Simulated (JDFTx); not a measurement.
A run of JDFTx 1.7.0 (patched build) is set up as follows.

File bands.in:

```
include In2Au.lattice
coords-type Lattice
include In2Au.ionpos

ion-species pseudo/Au.upf
ion-species pseudo/In.upf
elec-cutoff 35 280
elec-ex-corr lda-PW
elec-smearing Fermi 0.0018374661
elec-n-bands 30
electronic-minimize nIterations 30 energyDiffThreshold 1e-06
davidson-band-ratio 1.3
forces-output-coords Cartesian
include path.kpoints
symmetries none
fix-electron-density run.$VAR

dump-name bands.$VAR
dump End Ecomponents EigStats BandEigs Kpoints Forces
```

In2Au.lattice

```
lattice \
    0.0000000000     6.1434996312     6.1434996312 \
    6.1434996312     0.0000000000     6.1434996312 \
    6.1434996312     6.1434996312     0.0000000000
```

Contents of In2Au.ionpos:

```
ion Au     0.0000000000     0.0000000000     0.0000000000 1
ion In     0.7500000000     0.7500000000     0.7500000000 1
ion In     0.2500000000     0.2500000000     0.2500000000 1
```

Contents of path.kpoints:

```
kpoint +0.0000000000 +0.0000000000 +0.0000000000 0.020000000000
kpoint +0.0714285714 +0.0000000000 +0.0714285714 0.020000000000
kpoint +0.1428571429 +0.0000000000 +0.1428571429 0.020000000000
kpoint +0.2142857143 +0.0000000000 +0.2142857143 0.020000000000
kpoint +0.2857142857 +0.0000000000 +0.2857142857 0.020000000000
kpoint +0.3571428571 +0.0000000000 +0.3571428571 0.020000000000
kpoint +0.4285714286 +0.0000000000 +0.4285714286 0.020000000000
kpoint +0.5000000000 +0.0000000000 +0.5000000000 0.020000000000
kpoint +0.5000000000 +0.0833333333 +0.5833333333 0.020000000000
kpoint +0.5000000000 +0.1666666667 +0.6666666667 0.020000000000
kpoint +0.5000000000 +0.2500000000 +0.7500000000 0.020000000000
kpoint +0.4375000000 +0.3125000000 +0.7500000000 0.020000000000
kpoint +0.3750000000 +0.3750000000 +0.7500000000 0.020000000000
kpoint +0.3281250000 +0.3281250000 +0.6562500000 0.020000000000
kpoint +0.2812500000 +0.2812500000 +0.5625000000 0.020000000000
kpoint +0.2343750000 +0.2343750000 +0.4687500000 0.020000000000
kpoint +0.1875000000 +0.1875000000 +0.3750000000 0.020000000000
kpoint +0.1406250000 +0.1406250000 +0.2812500000 0.020000000000
kpoint +0.0937500000 +0.0937500000 +0.1875000000 0.020000000000
kpoint +0.0468750000 +0.0468750000 +0.0937500000 0.020000000000
kpoint +0.0000000000 +0.0000000000 +0.0000000000 0.020000000000
kpoint +0.0833333333 +0.0833333333 +0.0833333333 0.020000000000
kpoint +0.1666666667 +0.1666666667 +0.1666666667 0.020000000000
kpoint +0.2500000000 +0.2500000000 +0.2500000000 0.020000000000
kpoint +0.3333333333 +0.3333333333 +0.3333333333 0.020000000000
kpoint +0.4166666667 +0.4166666667 +0.4166666667 0.020000000000
kpoint +0.5000000000 +0.5000000000 +0.5000000000 0.020000000000
kpoint +0.5250000000 +0.4500000000 +0.5250000000 0.020000000000
kpoint +0.5500000000 +0.4000000000 +0.5500000000 0.020000000000
kpoint +0.5750000000 +0.3500000000 +0.5750000000 0.020000000000
kpoint +0.6000000000 +0.3000000000 +0.6000000000 0.020000000000
kpoint +0.6250000000 +0.2500000000 +0.6250000000 0.020000000000
kpoint +0.5625000000 +0.2500000000 +0.6875000000 0.020000000000
kpoint +0.5000000000 +0.2500000000 +0.7500000000 0.020000000000
kpoint +0.5000000000 +0.2916666667 +0.7083333333 0.020000000000
kpoint +0.5000000000 +0.3333333333 +0.6666666667 0.020000000000
kpoint +0.5000000000 +0.3750000000 +0.6250000000 0.020000000000
kpoint +0.5000000000 +0.4166666667 +0.5833333333 0.020000000000
kpoint +0.5000000000 +0.4583333333 +0.5416666667 0.020000000000
kpoint +0.5000000000 +0.5000000000 +0.5000000000 0.020000000000
kpoint +0.4791666667 +0.4791666667 +0.5416666667 0.020000000000
kpoint +0.4583333333 +0.4583333333 +0.5833333333 0.020000000000
kpoint +0.4375000000 +0.4375000000 +0.6250000000 0.020000000000
kpoint +0.4166666667 +0.4166666667 +0.6666666667 0.020000000000
kpoint +0.3958333333 +0.3958333333 +0.7083333333 0.020000000000
kpoint +0.3750000000 +0.3750000000 +0.7500000000 0.020000000000
kpoint +0.6250000000 +0.2500000000 +0.6250000000 0.020000000000
kpoint +0.5833333333 +0.1666666667 +0.5833333333 0.020000000000
kpoint +0.5416666667 +0.0833333333 +0.5416666667 0.020000000000
kpoint +0.5000000000 +0.0000000000 +0.5000000000 0.020000000000
```

Potentials or basis: PseudoDojo-SR-LDA-0.4.1-standard with smoothed tails.

Command:

```bash
$ jdftx -c 1 -i bands.in -o bands.out
```

Q: Estimate the band gap along the path.

A: None (metal or under the smearing width).

Levels at the corners of the path, in eV from the Fermi level:
```csv
point,band 20,band 21,band 22,band 23,band 24,band 25
Γ,-4.75,0.11,3.09,3.09,3.09,3.75
X,-4.78,-4.25,-1.91,-1.91,-0.33,2.43
W,-4.55,-3.93,-3.93,-2.14,3.60,3.60
K,-4.78,-4.33,-3.37,-1.16,1.02,4.41
Γ,-4.75,0.11,3.09,3.09,3.09,3.75
L,-4.76,-4.67,0.84,0.84,1.66,2.72
U,-4.78,-4.33,-3.37,-1.16,1.02,4.41
W,-4.55,-3.93,-3.93,-2.14,3.60,3.60
L,-4.76,-4.67,0.84,0.84,1.66,2.72
K,-4.78,-4.33,-3.37,-1.16,1.02,4.41
U,-4.78,-4.33,-3.37,-1.16,1.02,4.41
X,-4.78,-4.25,-1.91,-1.91,-0.33,2.43
```

Caveat: spin-orbit coupling is left out, which moves the levels of the heavy elements.

Cost: the LDA band structure behind this (3 atoms in its input) took 97 s of wall time on one thread of Intel Xeon Platinum 8259CL (Skylake/Cascade Lake). The host was shared, so the time is rough.
